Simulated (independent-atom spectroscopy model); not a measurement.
**BaZn₂P₂: neutron scattering length density**

Material: BaZn₂P₂, density 5.131 g/cm³ (from a cell in the Crystallography Open Database). Computed from tabulated neutron scattering lengths and cross sections; absorption goes as the wavelength, and magnetic scattering is left out.

Wavelength 1 Å.

```
Scattering length density                                : 2.50 × 10⁻⁶ Å⁻²
Critical q                                               : 0.0112 Å⁻¹
Absorption coefficient                                   : 0.0191 cm⁻¹
Incoherent coefficient                                   : 0.00294 cm⁻¹
N × coherent cross section (no crystal structure)        : 0.168 cm⁻¹
1/e length, absorption and incoherent                    : 454 mm
X-ray scattering length density at Cu Kα (rₑNΣf₁, Henke) : 37.6 × 10⁻⁶ Å⁻²
```
